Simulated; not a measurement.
Set up this calculation, as the native input.

```
Task                : single point
Functional          : PBE
Potentials or basis : built-in PAW
Cutoff              : 300 eV
Density cutoff      : 1200 eV
k mesh              : 4 × 8 × 5
Occupations         : fermi-dirac, width 0.05 eV
Spin                : no spin polarisation
```

The system is ZrO2.

```
Zr O
1.0
     7.66609    0.00000    0.00000
     0.00000    3.44779    0.00000
     0.00000    0.00000    5.42584
Zr O
4 8
Direct
  0.16957 0.75000 0.85605
  0.66957 0.75000 0.64395
  0.33043 0.25000 0.35605
  0.83043 0.25000 0.14395
  0.89002 0.75000 0.89155
  0.64336 0.25000 0.86905
  0.14336 0.25000 0.63095
  0.39002 0.75000 0.60845
  0.60998 0.25000 0.39155
  0.85664 0.75000 0.36905
  0.35664 0.75000 0.13095
  0.10998 0.25000 0.10845
```

Measurements of this composition are mostly on another form, of space group No. 14.

These files were run (other wordings do the same):

input.yaml

```yaml
crystal:
  lattice:
    - [7.66609213, 0.0, 0.0]
    - [0.0, 3.44778885, 0.0]
    - [0.0, 0.0, 5.42584038]
  atoms:
    - { symbol: Zr, position: [0.1695677, 0.75, 0.85604599] }
    - { symbol: Zr, position: [0.6695677, 0.75, 0.64395401] }
    - { symbol: Zr, position: [0.3304323, 0.25, 0.35604599] }
    - { symbol: Zr, position: [0.8304323, 0.25, 0.14395401] }
    - { symbol: O, position: [0.89001977, 0.75, 0.89155425] }
    - { symbol: O, position: [0.64336367, 0.25, 0.86905084] }
    - { symbol: O, position: [0.14336367, 0.25, 0.63094916] }
    - { symbol: O, position: [0.39001977, 0.75, 0.60844575] }
    - { symbol: O, position: [0.60998023, 0.25, 0.39155425] }
    - { symbol: O, position: [0.85663633, 0.75, 0.36905084] }
    - { symbol: O, position: [0.35663633, 0.75, 0.13094916] }
    - { symbol: O, position: [0.10998023, 0.25, 0.10844575] }
hamiltonian:
  xc: pbe
  pseudopotentials: { kind: paw }
kpoints:
  mp_grid: { grid: [4, 8, 5] }
scf:
  occupations: { method: fermi_dirac, width: 0.05 }
basis:
  ecutwfc: "300 eV"
output:
  forces: true
  stress: true
  eigenvalues: true
```

Potentials or basis: built-in PAW.

The run is started by

```sh
$ dft run input.yaml --threads 4 --pin off --max-ram 11264MiB --backend cpu --events-out ev --progress --plain --runs-dir out
```

Results of the run:

The pressure is 3.7 GPa. The largest force is 0.096 eV/Å. The band gap on the k mesh is 4.13 eV, indirect (least direct gap 4.35 eV).

Caveat: odd divisions of the mesh miss points on the zone boundary, where band edges often lie, so the gap on the mesh can be too wide; the pressure holds a Pulay correction of +25.9 GPa for the finite cutoff; the cutoff lies under the one recommended for these potentials.

Wall time 4.2 s on 4 threads of Arm Neoverse V1, on a shared host, peak memory 0.54 GiB.
